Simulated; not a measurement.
EuAl2Si2, one cell by several methods

```yaml
crystal:
  lattice:
    - [4.18100, 0.00000, 0.00000]
    - [-2.09050, 3.62085, 0.00000]
    - [0.00000, 0.00000, 7.25900]
  atoms:
    - { symbol: Eu, position: [0.00000, 0.00000, 0.00000] }
    - { symbol: Al, position: [0.33333, 0.66667, 0.62980] }
    - { symbol: Al, position: [0.66667, 0.33333, 0.37020] }
    - { symbol: Si, position: [0.33333, 0.66667, 0.26170] }
    - { symbol: Si, position: [0.66667, 0.33333, 0.73830] }
```

Atoms are numbered in the order listed.

The cell is a measured one (Crystallography Open Database entry 1519097); the temperature and pressure of the measurement aren't taken into account, and nothing was relaxed.

Where the f shell is localised, expect the real compound to differ from this run without U.

The magnetic state is the one reached from the start moments; no search over orders was made, so it needn't be the ground state.

No spin–orbit coupling, which matters for the heavy atoms here.

All numbers are computed: DFT, PBE, PAW with the program's default frozen-core files, scalar-relativistic; DFT, PBE, all-electron PAW with datasets made for the crystal, scalar-relativistic; DFT, PBE, all-electron LAPW, scalar-relativistic.

For PAW: a Γ-centred 8×8×4 k mesh, Fermi–Dirac smearing of 0.05 eV, cutoff 420 eV, spin-polarised from start moments Eu1 7 μB. The crystal-made all-electron datasets (AE datasets) take a cutoff of 260 eV at this cell. LAPW targets a basis error of 1 meV/atom. The runs share mesh, smearing and spin set-up. Plane-wave (PAW) pressures include the program's estimate of the Pulay term.

Stress and pressure are positive in compression.

Levels count from the Fermi level.

```csv
quantity,PAW,AE datasets,LAPW
pressure (GPa),-1.80,-1.78,-1.77
stress xx (GPa),-0.64,-0.63,-0.63
stress zz (GPa),-4.12,-4.07,-4.06
"force on Al2, z (eV/Å)",-0.034,-0.035,-0.035
"force on Si4, z (eV/Å)",?,0.415,0.415
moment of the cell (μB),6.874,6.876,6.876
highest filled spin-up level at L (eV),-0.023,-0.025,-0.025
lowest empty spin-up level at L (eV),0.673,0.671,0.671
highest filled spin-up level at K (eV),-0.239,-0.240,-0.240
lowest empty spin-up level at K (eV),1.482,1.487,1.487
highest filled spin-up level at Γ (eV),-0.219,-0.222,-0.221
lowest empty spin-up level at Γ (eV),0.171,0.175,0.175
```

Question: Fill in "PAW" for the row "force on Si4, z (eV/Å)".

Answer: 0.409.

Run times: 3 timed runs behind this (inputs of 5 atoms) took 39 to 86 s of wall time each, on 2 threads (processor not recorded). The program was a development build.
